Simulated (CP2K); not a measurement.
## PbF2 (Fluorocronite): equation of state with LDA

PbF2 (Fluorocronite):

```xyz
3
Lattice="4.1912 0.0000 0.0000 2.0956 3.6297 0.0000 2.0956 1.2099 3.4221" Properties=species:S:1:pos:R:3 pbc="T T T"
Pb    0.0000    0.0000    0.0000
F     6.2869    3.6297    2.5666
F     2.0956    1.2099    0.8555
```

```json
{
  "Program": "CP2K 2026.2",
  "Task": "equation of state",
  "Functional": "LDA",
  "Potentials or basis": "GTH_POTENTIALS Pb GTH-PADE-q4, F GTH-PADE-q7; TZVP-MOLOPT-PBE-GTH basis",
  "Density cutoff": "10204 eV",
  "k mesh": "8 × 8 × 8",
  "Occupations": "fermi-dirac, width 0.05 eV",
  "Spin": "no spin polarisation"
}
```

```yaml
Equilibrium_volume: "16.21 Å³/atom (rough: see the caveat)"
Bulk_modulus: 85 GPa (rough)
```

Energy against volume, from the lowest point:
| volume (Å³/atom) | energy (meV/atom) |
| --- | --- |
| 16.313 | 0.00 |
| 16.660 | 2.91 |
| 17.007 | 9.18 |
| 17.354 | 18.42 |
| 17.701 | 30.29 |
| 18.048 | 44.50 |
| 18.395 | 60.76 |

All runs of the series together: 100 s on 1 thread of Arm Neoverse V2 (shared host).

Caveat: the minimum lies near or beyond the end of the volumes run; the basis of atomic orbitals isn't converged, which shifts pressures, moduli and gaps. The run has no spin-orbit coupling, so splittings on Pb are missing.
